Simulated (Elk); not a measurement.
# CdS (Hawleyite) (F-43m) in Elk: notebook, part 2 of 2

Elk 11.2.3 (patched build). Earlier steps stand in the parts before.

## Step 3: Density of states, PBE

File elk.in:

```
tasks
  0
  10

xctype
  20

rgkmax
  10.0

gmaxvr
  20.0

lmaxapw
  10

lmaxo
  8

nrmtscf
  1.5

nxlo
  2

lorbcnd
  .true.

nempty
  8

epspot
  1e-06

epsengy
  1e-05

maxscl
  120

stype
  3

swidth
  0.001837466

chgexs
  -0.2

tforce
  .true.

wplot
  200 100 1
  -0.6 0.5

sppath
  './'

avec
  0.00000000000 5.51138624247 5.51138624247
  5.51138624247 0.00000000000 5.51138624247
  5.51138624247 5.51138624247 0.00000000000

atoms
  2
  'Cd.in'
  1
  0.0000000000 0.0000000000 0.0000000000   0.000 0.000 0.000
  'S.in'
  1
  0.7500000000 0.7500000000 0.7500000000   0.000 0.000 0.000

ngridk
  5 5 5
```

File Cd.in:

```
 'Cd'                                       : spsymb
 'cadmium'                                  : spname
  -48.0000                                  : spzn
   204912.7176                              : spmass
  0.288675E-06    2.4200    41.8471    600    : rminsp, rmt, rmaxsp, nrmt
  15                                        : nstsp
   1   0   1   2.00000  T                   : nsp, lsp, ksp, occsp, spcore
   2   0   1   2.00000  T
   2   1   1   2.00000  T
   2   1   2   4.00000  T
   3   0   1   2.00000  T
   3   1   1   2.00000  T
   3   1   2   4.00000  T
   3   2   2   4.00000  T
   3   2   3   6.00000  T
   4   0   1   2.00000  T
   4   1   1   2.00000  F
   4   1   2   4.00000  F
   4   2   2   4.00000  F
   4   2   3   6.00000  F
   5   0   1   2.00000  F
   1                                        : apword
    0.1500   0  F                           : apwe0, apwdm, apwve
   0                                        : nlx
   5                                        : nlorb
   0   2                                    : lorbl, lorbord
    0.1500   0  F                           : lorbe0, lorbdm, lorbve
    0.1500   1  F
   1   2                                    : lorbl, lorbord
    0.1500   0  F                           : lorbe0, lorbdm, lorbve
    0.1500   1  F
   2   2                                    : lorbl, lorbord
    0.1500   0  F                           : lorbe0, lorbdm, lorbve
    0.1500   1  F
   1   2                                    : lorbl, lorbord
    0.1500   0  F                           : lorbe0, lorbdm, lorbve
   -2.3934   0  T
   2   2                                    : lorbl, lorbord
    0.1500   0  F                           : lorbe0, lorbdm, lorbve
   -0.4270   0  T
```

File S.in:

```
 'S'                                        : spsymb
 'sulphur'                                  : spname
  -16.0000                                  : spzn
   58450.91931                              : spmass
  0.500000E-06    2.0500    35.5775    400    : rminsp, rmt, rmaxsp, nrmt
   7                                        : nstsp
   1   0   1   2.00000  T                   : nsp, lsp, ksp, occsp, spcore
   2   0   1   2.00000  T
   2   1   1   2.00000  T
   2   1   2   4.00000  T
   3   0   1   2.00000  F
   3   1   1   2.00000  F
   3   1   2   2.00000  F
   1                                        : apword
    0.1500   0  F                           : apwe0, apwdm, apwve
   0                                        : nlx
  4    : nlorb
   0   2                                    : lorbl, lorbord
    0.1500   0  F                           : lorbe0, lorbdm, lorbve
    0.1500   1  F
   1   2                                    : lorbl, lorbord
    0.1500   0  F                           : lorbe0, lorbdm, lorbve
    0.1500   1  F
   0   2                                    : lorbl, lorbord
    0.1500   0  F                           : lorbe0, lorbdm, lorbve
   -0.6346   0  T
   2   2
    0.3000   0  F
    0.3000   1  F
```

Potentials or basis: APW+lo converged.

Command:

```console
> OMP_NUM_THREADS=2 elk
```

Wall time 68 s (2 threads of Arm Neoverse V2, shared host); peak memory 0.21 GiB.

It converged, with:

| Quantity | Value |
| --- | --- |
| Free energy | -163141.0708 eV |
| Density of states at the Fermi level | 1.34 states/eV per cell |

Levels at points of the mesh, in eV from the Fermi level:
```tsv
k point	band 8	band 9	band 10	band 11	band 12	band 13	band 14	band 15	band 16	band 17
(0.00, 0.00, 0.00)	-6.86	-6.86	0.29	0.29	0.29	1.60	6.97	6.97	6.97	11.78
```

States per cell in windows of 1 eV (zero at the Fermi level; states under -8 eV left out):
```csv
from (eV),total,Cd1_d,S2_p,Cd1_s,Cd1_p,S2_d,S2_s
-8.0,5.35,4.78,0.15,0.01,0.00,0.01,0.00
-7.0,4.65,4.23,0.03,0.01,0.00,0.01,0.07
-6.0,0.00,0.00,0.00,0.00,0.00,0.00,0.00
-5.0,0.00,0.00,0.00,0.00,0.00,0.00,0.00
-4.0,1.47,0.07,0.46,0.26,0.02,0.00,0.02
-3.0,0.42,0.04,0.14,0.05,0.01,0.00,0.02
-2.0,2.29,0.15,1.00,0.04,0.14,0.00,0.01
-1.0,1.78,0.15,0.89,0.01,0.09,0.00,0.00
0.0,0.03,0.00,0.02,0.00,0.00,0.00,0.00
1.0,0.00,0.00,0.00,0.00,0.00,0.00,0.00
2.0,0.04,0.00,0.01,0.01,0.00,0.00,0.01
3.0,0.33,0.00,0.05,0.07,0.01,0.01,0.04
4.0,1.39,0.02,0.21,0.28,0.06,0.05,0.09
5.0,1.17,0.04,0.18,0.15,0.07,0.07,0.01
6.0,1.03,0.03,0.11,0.05,0.11,0.08,0.01
7.0,1.92,0.04,0.18,0.02,0.28,0.17,0.02
```

Caveat: the k mesh is coarse (spacing up to 0.37 Å⁻¹), so the values aren't converged; the cell carries a net charge on a neutralising background, which shifts energy and pressure; the cell holds extra charge on a uniform background; some core charge leaks from the spheres.

## Step 4: Density of states, PBE

elk.in, as its differences from that of step 3:

```diff
@@ -47,3 +47,3 @@
 chgexs
-  -0.2
+  -0.05
```

Cd.in is that of step 3.

S.in is that of step 3.

Command:

```console
> OMP_NUM_THREADS=2 elk
```

Run time: 69 s. Hardware: 2 threads of Arm Neoverse V2, shared host; peak memory 0.21 GiB.

The run converged. Its results:

| Quantity | Value |
| --- | --- |
| Free energy | -163139.9529 eV |
| Density of states at the Fermi level | 0.24 states/eV per cell |

Levels at points of the mesh, in eV from the Fermi level:
```tsv
k point	band 9	band 10	band 11	band 12	band 13	band 14	band 15	band 16
(0.00, 0.00, 0.00)	-7.12	0.10	0.10	0.10	1.28	6.66	6.66	6.66
```

States per cell in windows of 1 eV (zero at the Fermi level; states under -8 eV left out):
```
from (eV)  total  Cd1_d  S2_p  Cd1_s  Cd1_p  S2_d  S2_s
     -8.0   7.84   7.08  0.16   0.01   0.01  0.01  0.01
     -7.0   2.16   1.93  0.01   0.01   0.00  0.00  0.07
     -6.0   0.00   0.00  0.00   0.00   0.00  0.00  0.00
     -5.0   0.06   0.00  0.02   0.01   0.00  0.00  0.00
     -4.0   1.56   0.08  0.47   0.27   0.03  0.00  0.03
     -3.0   0.58   0.04  0.21   0.04   0.03  0.00  0.01
     -2.0   2.55   0.17  1.13   0.03   0.16  0.00  0.01
     -1.0   1.26   0.11  0.64   0.00   0.06  0.00  0.00
      0.0   0.00   0.00  0.00   0.00   0.00  0.00  0.00
      1.0   0.00   0.00  0.00   0.00   0.00  0.00  0.00
      2.0   0.10   0.00  0.01   0.02   0.00  0.00  0.01
      3.0   0.55   0.00  0.08   0.11   0.02  0.01  0.05
      4.0   1.35   0.02  0.21   0.26   0.06  0.05  0.07
      5.0   1.47   0.05  0.20   0.13   0.11  0.10  0.01
      6.0   0.59   0.02  0.06   0.02   0.07  0.05  0.00
      7.0   2.46   0.06  0.25   0.03   0.34  0.21  0.03
```

Caveat: the k mesh is coarse (spacing up to 0.37 Å⁻¹), so the values aren't converged; the cell carries a net charge on a neutralising background, which shifts energy and pressure; the cell holds extra charge on a uniform background; some core charge leaks from the spheres.

## Step 5: Density of states, PBE

elk.in, as its differences from that of step 4:

```diff
@@ -47,3 +47,3 @@
 chgexs
-  -0.05
+  0
```

Cd.in is that of step 4.

S.in is that of step 4.

Command:

```console
> OMP_NUM_THREADS=2 elk
```

Run time: 69 s. Hardware: 2 threads of Arm Neoverse V2, shared host; peak memory 0.2 GiB.

The run converged. Its results:

* Free energy: -163139.5655 eV
* Band gap on the k mesh: 1.14 eV, direct

Levels at points of the mesh, in eV from the valence-band top:
```
           k point  band 10  band 11  band 12  band 13  band 14  band 15
(0.00, 0.00, 0.00)     0.00     0.00     0.00     1.14     6.52     6.52
```

States per cell in windows of 0.5 eV (zero at the valence-band top; states under -8 eV left out):
```
from (eV)  total  Cd1_d  S2_p  Cd1_s  Cd1_p  S2_d  S2_s
     -8.0   1.95   1.72  0.07   0.00   0.00  0.00  0.00
     -7.5   6.91   6.30  0.10   0.01   0.00  0.01  0.02
     -7.0   1.14   0.99  0.01   0.01   0.00  0.00  0.06
     -6.5   0.00   0.00  0.00   0.00   0.00  0.00  0.00
     -6.0   0.00   0.00  0.00   0.00   0.00  0.00  0.00
     -5.5   0.00   0.00  0.00   0.00   0.00  0.00  0.00
     -5.0   0.00   0.00  0.00   0.00   0.00  0.00  0.00
     -4.5   0.25   0.01  0.08   0.04   0.00  0.00  0.00
     -4.0   1.00   0.05  0.30   0.18   0.02  0.00  0.02
     -3.5   0.42   0.03  0.13   0.06   0.01  0.00  0.01
     -3.0   0.15   0.01  0.05   0.02   0.00  0.00  0.01
     -2.5   0.59   0.04  0.23   0.02   0.04  0.00  0.01
     -2.0   1.41   0.09  0.61   0.02   0.09  0.00  0.01
     -1.5   1.18   0.09  0.56   0.01   0.07  0.00  0.00
     -1.0   0.77   0.06  0.39   0.00   0.04  0.00  0.00
     -0.5   0.22   0.02  0.12   0.00   0.01  0.00  0.00
      0.0   0.00   0.00  0.00   0.00   0.00  0.00  0.00
      0.5   0.00   0.00  0.00   0.00   0.00  0.00  0.00
      1.0   0.00   0.00  0.00   0.00   0.00  0.00  0.00
      1.5   0.01   0.00  0.00   0.00   0.00  0.00  0.00
      2.0   0.02   0.00  0.00   0.00   0.00  0.00  0.00
      2.5   0.11   0.00  0.02   0.02   0.00  0.00  0.01
      3.0   0.22   0.00  0.03   0.04   0.01  0.00  0.02
      3.5   0.50   0.01  0.07   0.09   0.02  0.01  0.04
      4.0   0.88   0.02  0.13   0.16   0.04  0.03  0.05
      4.5   0.36   0.01  0.07   0.07   0.01  0.02  0.01
      5.0   0.59   0.02  0.09   0.07   0.04  0.04  0.00
      5.5   1.00   0.03  0.13   0.07   0.09  0.07  0.00
      6.0   0.29   0.01  0.03   0.01   0.04  0.02  0.00
      6.5   0.25   0.00  0.01   0.00   0.04  0.02  0.00
      7.0   1.67   0.04  0.17   0.02   0.23  0.14  0.02
      7.5   0.85   0.02  0.10   0.01   0.11  0.07  0.01
```

Caveat: some core charge leaks from the spheres.
